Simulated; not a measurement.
# CsBrF6: properties at the relaxed cell

One table from this session's results is given with a row withheld; the runs are named, their logs left out.

Method: DFT LDA, scalar-relativistic, plane waves, PAW.

2 further runs of the same task are left out: 2 set aside as unsound or not needed.

## The system as given

Symmetry: R-3, No. 148, trigonal system. The conventional cell has a = 7.592 Å, b = 7.592 Å, c = 7.698 Å, α = 90.00°, β = 90.00°, γ = 120.00°. Around Cs (site symmetry -3) lie 12 F at 2.98 to 3.14 Å. Around Br (site symmetry -3) lie 6 F at 1.87 Å. Around F (site symmetry 1) lie 1 Br at 1.87 Å.

Coordinates:

```
CELL_PARAMETERS angstrom
3.79592 2.19158 2.56606
-3.79592 2.19158 2.56606
0.00000 -4.38315 2.56606
ATOMIC_POSITIONS crystal
Cs 0.50000 0.50000 0.50000
Br 0.00000 0.00000 0.00000
F 0.07701 0.80700 0.68833
F 0.68833 0.07701 0.80700
F 0.80700 0.68833 0.07701
F 0.92299 0.19300 0.31167
F 0.31167 0.92299 0.19300
F 0.19300 0.31167 0.92299
```

It is the result of an earlier relaxation at this level (volume 16.01 Å³/atom; gap on the mesh: 4.03 eV).

The first run:

Input file input.yaml:

```yaml
crystal:
  lattice:
    - [3.7959215477, 2.1915763274, 2.5660617187]
    - [-3.7959215477, 2.1915763274, 2.5660617187]
    - [0.0, -4.3831526548, 2.5660617187]
  atoms:
    - { symbol: Cs, position: [0.5, 0.5, 0.5] }
    - { symbol: Br, position: [0.0, 0.0, 0.0] }
    - { symbol: F, position: [0.0770149002, 0.806996796, 0.6883305596] }
    - { symbol: F, position: [0.6883305596, 0.0770149002, 0.806996796] }
    - { symbol: F, position: [0.806996796, 0.6883305596, 0.0770149002] }
    - { symbol: F, position: [0.9229850998, 0.193003204, 0.3116694404] }
    - { symbol: F, position: [0.3116694404, 0.9229850998, 0.193003204] }
    - { symbol: F, position: [0.193003204, 0.3116694404, 0.9229850998] }
basis:
  ecutwfc: 420
kpoints:
  mp_grid: { grid: [6, 6, 6] }
  band_path:
    path:
      - [[0.0, 0.0, 0.0], [0.5, 0.0, 0.0], [0.5, -0.5, 0.5], [0.39515801, -0.60484199, 0.39515801]]
      - [[0.39515801, 0.39515801, 0.39515801], [0.0, 0.0, 0.0], [0.5, -0.5, 0.0]]
    npoints: 14
hamiltonian:
  xc: lda
scf:
  occupations: { method: gaussian, width: 0.02 }
  n_extra_bands: 20
output:
  forces: true
  stress: true
  eigenvalues: true
  populations: true
  dos: { projected: true, de: 0.02, nscf_kmesh: { grid: [9, 9, 9] } }
  bader: true
  write_density: true
  write_potential: true
  elf: true
  volumetric_format: npy
```

Run with:

```bash
$ dft run input.yaml --threads 2 --pin off --max-ram 5120MiB --backend cpu --events-out ev --progress --plain --runs-dir out
```

Among the steps run: Bands, states and charges; Band edges anywhere in the zone; Levels beside the edges; Volume × 0.97; The cell scaled to 1.03 of its volume; The cell scaled to 0.94 of its volume; The cell scaled to 1.06 of its volume.

One of the session's tables, all rows but one given; the rest of the session is left out.

It belongs to the step «Fit of the equation of state». 

```
volume (Å³/atom)  energy above the lowest point (meV/atom)  pressure (GPa)  gap on the mesh (eV)
          15.050                                       4.3            1.61                  4.00
          15.530                                         ?               ?                     ?
          16.010                                       0.0           -0.02                  4.03
          16.491                                       0.9           -0.56                  4.05
          16.971                                       3.2           -0.97                  4.06
```

**Question.** Estimate the row for volume (Å³/atom) = 15.530.

Worked estimate for «energy above the lowest point (meV/atom)». A straight line through the neighbours (15.050, 4.3) and (16.010, 0.0) gives 4.3 + (0.0 − 4.3) × (15.530 − 15.050) / (16.010 − 15.050) = 2.2; a parabola fitted to 3 rows on both sides gives 1.1.

The run gave: energy above the lowest point (meV/atom): 0.9; pressure (GPa): 0.67; gap on the mesh (eV): 4.01. In «energy above the lowest point (meV/atom)» the line misses by +1.3 and the parabola by +0.2.

Time and hardware: 8 of the runs behind this (inputs of 8 atoms) took 5.7 to 59 s of wall time each (median 19 s), on 2 threads of virtual AMD Turin (Zen 5). For example: LDA cell relaxation, 6.9 s; LDA fixed-volume relaxation (4 runs), 14 to 30 s each; LDA single point, 59 s. This isn't a like-for-like benchmark. The hosts were shared with other jobs. The program was a development build.
